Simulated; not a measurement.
Space group P4/mmm (No. 123). a = 3.023 Å, b = 3.023 Å, c = 3.387 Å, α = 90.00°, β = 90.00°, γ = 90.00°
```json
{"atom": "Ta", "site": "1d", "symmetry": "4/mmm", "x": "0.5000", "y": "0.5000", "z": "0.5000"}
{"atom": "Ru", "site": "1a", "symmetry": "4/mmm", "x": "0.0000", "y": "0.0000", "z": "0.0000"}
```

Equation of state of this TaRu structure (not necessarily the ground state), with shape and atoms relaxed at each volume where symmetry leaves them free. It has no gap at any of these volumes. These are results of DFT PBEsol, scalar-relativistic, plane waves, PAW, not measurements.

Cutoff 420 eV; k points 14×14×12 on the computed 2-atom cell (Γ-centred); Gaussian smearing, width 0.10 eV; no spin polarisation.

```csv
V (Å³/atom),E − E(largest V) (meV/atom),P (GPa)
14.553,9.85,19.40
15.017,-30.72,8.93
15.482,-43.18,0.01
15.946,-31.76,-7.58
16.411,0.00,-14.06
```

Task: Fit a third-order Birch–Murnaghan equation to E(V).

Result: V0 = 15.48 Å³/atom, B0 = 274 GPa, B0' = 4.4.

Spin-orbit coupling is left out, which matters for the bands of heavy elements.

Wall time of the runs with 2 atoms in the input, where recorded: PBEsol fixed-volume relaxation (7 runs), 15 to 33 s each; PBEsol cell relaxation, 78 s. They ran on one thread of various Arm Neoverse and Intel Xeon processors. This isn't a like-for-like benchmark. The hosts were shared, and the program was a development build.
